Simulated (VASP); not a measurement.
Set up this calculation in VASP 6.6.1, as an ASE script.

| Item | Value |
| --- | --- |
| Task | band structure |
| Functional | revPBE |
| Dispersion | D3 |
| Potentials or basis | VASP PAW PBE potentials, release 64 (Zr_sv, H_s) |
| Cutoff | 400 eV |
| k mesh | 10 × 10 × 10 |
| Occupations | fermi-dirac, width 0.02 eV |
| Spin | no spin polarisation |
| Further INCAR settings | ALGO = Normal; EDIFF = 1.00e-06; NBANDS = 14; ISYM = 0 |

The structure of ZrH2 lies in POSCAR:

```
ZrH2
1.0
    0.0000000000      2.4409289647      2.4409289647
    2.4409289647      0.0000000000      2.4409289647
    2.4409289647      2.4409289647      0.0000000000
Zr H
1 2
Direct
    0.0000000000      0.0000000000      0.0000000000
    0.2500000000      0.2500000000      0.2500000000
    0.7500000000      0.7500000000      0.7500000000
```

The cell is a database's computed one.

The cell isn't the ideal one: volume scaled by 1.04.

One way to write it, as run:

run.py

```python
from ase.calculators.vasp import Vasp
from ase.dft.bandgap import bandgap
from ase.io import read

atoms = read('POSCAR')
calc = Vasp(
    directory='calc',
    xc='revpbe',
    pp='PBE',
    setups={'base': 'minimal', 'H': '_s'},
    prec='Accurate',
    encut=400,
    ediff=1e-06,
    ismear=-1,
    sigma=0.02,
    lreal=False,
    lasph=True,
    nelm=60,
    algo='Normal',
    isif=2,
    lwave=False,
    lcharg=True,
    lmaxmix=4,
    ivdw=11,
    kpts=[10, 10, 10],
    gamma=True,
    nbands=14,
)
atoms.calc = calc

print('energy (eV):', atoms.get_potential_energy())
print('free energy (eV):', atoms.get_potential_energy(force_consistent=True))
efermi = calc.get_fermi_level()
print('Fermi level (eV):', efermi)
path = atoms.cell.bandpath(npoints=40, eps=1e-4)
print('path:', path.path)
calc.set(kpts=path.kpts, reciprocal=True, icharg=11, isym=0, lcharg=False)
calc.calculate(atoms)
print('gap on the path (eV):', bandgap(calc, efermi=efermi)[0])
print('direct gap on the path (eV):', bandgap(calc, efermi=efermi, direct=True)[0])
```

Potentials or basis: VASP PAW PBE potentials, release 64 (Zr_sv, H_s).

Run with:

```sh
$ python run.py
```

Results of the run:

```
Band gap along the path    : none (metal or under the smearing width)
Dispersion energy per atom : -0.297 eV
```

Caveat: the log is that of the step along the path at fixed density, whose energy, stress, charges and moments have no meaning.

It took 11 s on 1 thread of AMD EPYC 9R45 96-Core Processor (Zen 5) (shared host), peak memory 0.12 GiB.
